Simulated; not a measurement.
SnSb (Stistaite):

```
CELL_PARAMETERS angstrom
2.15341 1.24327 3.57375
-2.15341 1.24327 3.57375
0.00000 -2.48655 3.57375
ATOMIC_POSITIONS crystal
Sb 0.50000 0.50000 0.50000
Sn 0.00000 0.00000 0.00000
```

- Program: an electronic-structure code
- Task: relaxation of cell and atoms
- Functional: LDA
- Potentials or basis: all-electron LAPW, scalar-relativistic
- Basis error allowed: 0.001 eV/atom
- k mesh: 8 × 8 × 8
- Occupations: fermi-dirac, width 0.05 eV
- Spin: no spin polarisation

At the start: volume 28.70 Å³/atom.

**Question.** Where does the relaxation end?

**Answer.** Over 5 steps the energy falls by 9.8 meV/atom and the volume is 27.53 Å³/atom (-4.1 %); space group Fm-3m (No. 225, to 0.05 Å).

The path:
```
step  energy change (eV)  largest force (eV/Å)  volume (Å³)
   1              0.0000                0.0000        57.41
   2             -0.0127                0.0000        53.71
   3             -0.0194                0.0000        55.19
   4             -0.0195                0.0000        55.06
   5             -0.0195                0.0000        55.06
```

Final structure:
```
CELL_PARAMETERS angstrom
2.13514 1.23272 3.48684
-2.13514 1.23272 3.48684
0.00000 -2.46545 3.48684
ATOMIC_POSITIONS crystal
Sb 0.50000 0.50000 0.50000
Sn 0.00000 0.00000 0.00000
```

Run time: the LDA cell relaxation behind this (2 atoms in its input) needed 38 s (wall time) on one thread of Intel Xeon Platinum 8488C (Sapphire Rapids), with a peak memory of 0.47 GiB. Launch command: `dft run input.yaml --threads 1 --pin off --max-ram 3072MiB --backend cpu --events-out ev --progress --plain --runs-dir out`. The host was shared, and the program was a development build.
